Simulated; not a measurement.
# Axial (c/a) deformation path in RbScS₂

Computed with an electronic-structure code, DFT PBEsol, scalar-relativistic, plane waves, PAW. The runs took a 420 eV cutoff, a Γ-centred 9×9×9 mesh and Gaussian smearing (0.05 eV). No spin polarisation. Energies are free energies at this smearing, counted from the undisturbed cell; pressure is positive in compression.

The undisturbed cell (as given, not relaxed at this level; it stands at -1.2 GPa):

```yaml
crystal:
  lattice:
    - [1.91495, 1.10560, 7.55200]
    - [-1.91495, 1.10560, 7.55200]
    - [0.00000, -2.21119, 7.55200]
  atoms:
    - { symbol: Rb, position: [0.00000, 0.00000, 0.00000] }
    - { symbol: Sc, position: [0.50000, 0.50000, 0.50000] }
    - { symbol: S, position: [0.22811, 0.22811, 0.22811] }
    - { symbol: S, position: [0.77189, 0.77189, 0.77189] }
```

At fixed volume and fractional coordinates, lengths along (0.000, 0.000, 1.000) are scaled against those across it; ρ is that ratio over its starting value.

| ρ | ΔE (meV/atom) | pressure (GPa) | gap on the mesh (eV) |
| --- | --- | --- | --- |
| 0.800 | 135.0 | -1.0 | 1.56 |
| 0.850 | 75.8 | -0.9 | 1.67 |
| 0.920 | 20.7 | -1.0 | 1.84 |
| 0.960 | 4.7 | -1.1 | 1.77 |
| 1.000 | 0.0 | -1.2 | 1.67 |
| 1.050 | 9.9 | -1.3 | 1.51 |
| 1.100 | 36.9 | -1.4 | 1.33 |
| 1.200 | 138.6 | -1.6 | 0.73 |
| 1.300 | 298.3 | -1.7 | 0.00 |

Where the gap reads zero the k-mesh, chosen for the insulator, is on the coarse side.

Run times: 9 of the runs behind this (PBEsol single point; inputs of 4 atoms) took 12 to 13 s of wall time each (median 12 s), on one thread (processor not recorded). The program was a development build.
